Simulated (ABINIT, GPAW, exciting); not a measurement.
## SiC: band gap by level of theory

**What was measured.** The band gap of SiC (Moissanite 3C) (F-43m) is reported as 2.42 eV (a printed reference work). The runs below try to reproduce it.

The structure is cubic, space group F-43m (No. 216). The conventional cell has a = 4.358 Å, b = 4.358 Å, c = 4.358 Å, α = 90.00°, β = 90.00°, γ = 90.00°. Si (site symmetry -43m) has 4 C at 1.89 Å as nearest neighbours. C (site symmetry -43m) is surrounded by 4 Si at 1.89 Å.

```tsv
rung	level	program and potentials	cutoff (eV)	k mesh	task	core time	chip	band gap (eV)	miss (eV)	notes
non-local van der Waals functional	vdW-DF2	GPAW, GPAW PAW data sets (gpaw-data 1.2.1)	800	10 × 10 × 10	band structure	20 s	Arm Neoverse V2	1.93	-0.49	potentials made for PBE
GGA	BP86	GPAW, PAW data sets generated for this functional	800	10 × 10 × 10	band structure	23 s	Arm Neoverse V2	1.44	-0.98	-
GGA	PBE	GPAW, SG15 ONCV 1.2	1100	10 × 10 × 10	band structure	29 s	Arm Neoverse V2	1.38	-1.04	-
GGA	rPW86PBE	ABINIT, PseudoDojo NC SR PBE v0.4.1 standard	1116	10 × 10 × 10	band structure	-	-	1.65	-0.77	potentials made for PBE
meta-GGA	SCAN	GPAW, GPAW PAW data sets (gpaw-data 1.2.1)	800	10 × 10 × 10	band structure	2.6 min	Arm Neoverse N1	1.70	-0.72	potentials made for PBE
hybrid	PBE0	exciting, all-electron LAPW+lo, shipped species files, valence relativity zora	-	4 × 4 × 4	single point	-	-	3.02	+0.60	coarse mesh
```

Times are single runs on shared hosts and different chips, so they are rough; meshes, cutoffs and the tasks' sizes weigh on the time. All rows: no spin polarisation. Gaps are the least found on the k mesh or the band path, and a mesh can miss the band edges. The cell comes from a database and isn't always the measured one. Meshes differ between rows, which moves values too. All levels ran on this one cell, unrelaxed unless noted. Meshes are those of the run's cell of 2 atoms unless a note names another. Misses use the values as printed. Runs on faulty files, with rough fits or with known faults for this quantity aren't shown. No row holds spin-orbit coupling.

By rung: GGA 1.38 to 1.65; non-local van der Waals functional 1.93; meta-GGA 1.70; hybrid on coarse meshes 3.02 (eV). Measured: 2.42 eV (a printed reference work). Closest, coarse meshes and atomic bases left aside, is vdW-DF2 (-0.49 eV), and PBE misses by -1.04 eV on plain settings. LDA and GGA gaps fall short mostly because these functionals lack the derivative discontinuity; the runs are for a static lattice, while measurements hold temperature and zero-point motion.
